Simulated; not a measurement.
# One structure, 3 elements: TiO2, ZrO2, HfO2

Plane-wave DFT with scalar-relativistic PAW potentials, cutoff 420 eV, Γ-centred meshes chosen by cell and gap, Gaussian smearing with energies taken to zero width. Every cell was relaxed (cell and atoms) in a run of its own, within the symmetry of its start. Functional: LDA.

All members share space group I4_1/amd and the same sites; only the element on one set of sites changes (Ti, Zr, Hf). Members needn't be the stable form of their composition. Energies over the elements, where given, are against the elements' standard states in the same functional (H₂, N₂, O₂ and halogens uncorrected, Hg as a solid). The first member:

Space group I4_1/amd:1 (No. 141). a = 3.739 Å, b = 3.739 Å, c = 9.459 Å, α = 90.00°, β = 90.00°, γ = 90.00°
```csv
atom,site,symmetry,x,y,z
Ti,4a,-4m2,0.0000,0.0000,0.0000
O,8e,2mm.,0.0000,0.5000,0.4579
```

```tsv
compound	V (Å³/atom)	a (Å)	c (Å)	gap on mesh (eV)	energy over elements (eV/atom)
TiO2	11.02	3.739	9.459	2.10	-3.409
HfO2	13.59	3.951	10.449	4.34	-3.799
```

Question: Predict the member with Zr.

Answer: V (Å³/atom) 13.90, a (Å) 3.971, c (Å) 10.580, gap on mesh (eV) 3.91, energy over elements (eV/atom) -3.743. Interpolating linearly in period between Ti and Hf would give 12.30 Å³/atom (11.5 % too small) and a gap of 3.22 eV, with -3.604 eV/atom over the elements. Over the whole series the volume has no steady trend down the group (least for Ti); the gap widens; binding against the elements strengthens. Hf is no larger than Zr here (13.59 against 13.90 Å³/atom), as one expects from the lanthanide contraction and relativistic shrinking of 6s.

Spin-orbit coupling is left out, which matters for the bands of heavy elements.

Run times: 7 timed runs behind this (inputs of 2 to 6 atoms) took 5.4 to 85 s of wall time each (median 10 s), on 1 to 8 threads of various AMD EPYC, Arm Neoverse and Intel Xeon processors (where recorded). Launch command of the longest: `dft run input.yaml --threads 1 --pin off --max-ram 2560MiB --backend cpu --events-out ev --progress --plain --runs-dir out`. Some hosts were shared with other jobs. The program was a development build.
